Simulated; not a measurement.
**Defects and dopants in GaAs**

Calculated with a plane-wave PAW code (scalar-relativistic, PAW set soft_2), not measured. The host crystal, relaxed (Kohn–Sham gap 0.16 eV):

```
Ga As
1.0
     0.00000    2.87299    2.87299
     2.87299    0.00000    2.87299
     2.87299    2.87299    0.00000
Ga As
1 1
Cartesian
  0.0000 0.0000 0.0000
  1.4365 1.4365 1.4365
```

Atoms are relaxed in small periodic supercells at the host's cell. Formation energies are those of the neutral defect, with atoms from and to the elements' standard states and no corrections; they are left out where an element with a U changes, an open 4f shell is known to end too high at times, atoms moved far or the cell holds a carrier in a band. Distances are those to the atoms of the nearest element, out to 1.25 times the shortest (mean and range); atoms of other elements can lie among them. They are left out where the atom moved off its site or the cell is too small to hold the shell. Moments under 0.05 μB aren't shown.

| defect | method | host atoms | formation energy (eV) | nearest element, host → defect (Å) | notes |
| --- | --- | --- | --- | --- | --- |
| Lu on a Ga site | PBE | 32 | -0.30 | 4 As: 2.49 → 2.69 | a |
| Hf on a Ga site | PBE | 32 | – | 4 As: 2.49 → 2.59 | a c d |
| Hg on a Ga site | PBE | 32 | – | 4 As: 2.49 → 2.60 | a c d |
| Pb on a Ga site | PBE | 32 | – | 4 As: 2.49 → 2.74 | a c d |
| Bi on a Ga site | PBE | 32 | 2.14 | 4 As: 2.49 → 2.80 | a |
| Ga vacancy | PBE | 32 | – | 4 As: 2.49 → 2.25 | b c d |
| As vacancy | PBE | 32 | – | 4 Ga: 2.49 → 2.31 (2.14 to 2.78) | b c d |

Notes: a, atoms kept the symmetry of the start, so a distorted state could lie lower; b, one start alone; c, the neutral cell holds a carrier in a band of the host; d, the run had no spin, so the odd electron couldn't take a moment, and a state with one unpaired electron may lie lower.

Caveats: small cells.

Wall times, where recorded: PBE cell relaxation (5 runs, 2 atoms), 1.6 to 4 s each; PBE single point (5 runs, 32 atoms), 12 to 39 s each; PBE relaxation (7 runs, 31 to 32 atoms), 66 s to 11 min each. They ran on 8 threads of various Arm Neoverse processors. Launch command: `dft run input.yaml --threads 8 --pin off --max-ram 16384MiB --backend cpu --events-out ev --progress --plain --runs-dir out`. Each time covers all that its run computed. The machines were shared, and the program was a development build.
